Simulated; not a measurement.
# Rb3Bi: how the settings move a single-point run

Question: which choices in the input matter for Rb3Bi?

Method: reference: DFT, r2SCAN, all-electron PAW with datasets made for the crystal, scalar-relativistic.

### 1 The structure to begin with

The structure is cubic, space group Fm-3m (No. 225). The conventional cell has a = 9.017 Å, b = 9.017 Å, c = 9.017 Å, α = 90.00°, β = 90.00°, γ = 90.00°. Rb (site symmetry -43m) has 4 Rb at 3.90 Å and 4 Bi at 3.90 Å as nearest neighbours. Rb (site symmetry m-3m) has 8 Rb at 3.90 Å as nearest neighbours. Bi (site symmetry m-3m) is surrounded by 8 Rb at 3.90 Å.

As a file:

```
CELL_PARAMETERS angstrom
0.00000 4.50836 4.50836
4.50836 0.00000 4.50836
4.50836 4.50836 0.00000
ATOMIC_POSITIONS crystal
Rb 0.75000 0.75000 0.75000
Rb 0.50000 0.50000 0.50000
Rb 0.25000 0.25000 0.25000
Bi 0.00000 0.00000 0.00000
```

### 2 Reference

input.yaml reads:

```yaml
crystal:
  lattice:
    - [0.0, 4.5083580201, 4.5083580201]
    - [4.5083580201, 0.0, 4.5083580201]
    - [4.5083580201, 4.5083580201, 0.0]
  atoms:
    - { symbol: Rb, position: [0.75, 0.75, 0.75] }
    - { symbol: Rb, position: [0.5, 0.5, 0.5] }
    - { symbol: Rb, position: [0.25, 0.25, 0.25] }
    - { symbol: Bi, position: [0.0, 0.0, 0.0] }
kpoints:
  mp_grid: { grid: [8, 8, 8] }
  band_path:
    path:
      - [0.0, 0.0, 0.0]
      - [0.5, 0.0, 0.5]
      - [0.625, 0.25, 0.625]
      - [0.375, 0.375, 0.75]
      - [0.0, 0.0, 0.0]
      - [0.5, 0.5, 0.5]
      - [0.5, 0.25, 0.75]
      - [0.5, 0.0, 0.5]
    npoints: 8
scf:
  occupations: { method: fermi_dirac, width: 0.05 }
hamiltonian:
  xc: r2scan
  pseudopotentials: { kind: all_electron, datasets: crystal }
output:
  forces: true
  stress: true
  eigenvalues: true
  efg: { contact_densities: true }
```

Run with:

```sh
$ dft run input.yaml --threads 1 --pin off --max-ram 4096MiB --backend cpu --events-out ev --progress --plain --runs-dir out
```

### 3 Variant: lower_state_search standard

Changes to input.yaml since step 2:

```diff
@@ -25,2 +25,3 @@
   occupations: { method: fermi_dirac, width: 0.05 }
+  lower_state_search: standard
 hamiltonian:
```

What does the calculation give? Wanted: for each run, ending; energy change; pressure; gap; force.

As calculated:

| run | ending | energy change | pressure (GPa) | gap (eV) | force (eV/Å) | cycles | time |
| --- | --- | --- | --- | --- | --- | --- | --- |
| reference | converged | 0 | -0.1 | 0.54 | 0.00 | 10 | 66 s |
| 1: lower_state_search standard | converged | 0.0 meV/atom | -0.1 | 0.54 | 0.00 | 10 | 63 s |

Residual by cycle in the longest SCF loop of each run; runs are numbered as in the table. The quantity is the density residual dr2, in eV.

```
cycle  reference    run 1
    1       4.23     4.23
    2      0.613    0.613
    3     0.0194   0.0194
    4    0.00391  0.00391
    5     5.1e-4   5.1e-4
    6     1.3e-4   1.3e-4
    7     9.3e-7   9.3e-7
    8     1.3e-7   1.3e-7
    9     1.4e-8   1.4e-8
   10     9.7e-9   9.7e-9
```

The changed input (search for lower states) leaves the energy the same to the digits printed. The gap of the reference lacks spin-orbit coupling, though the cell holds Bi.

Cost: of two timed runs behind this (inputs of 4 atoms), the shorter needed 63 s of wall time and the longer 66 s, on one thread of Arm Neoverse V2. The hosts were shared, so the times are rough. The program was a development build.
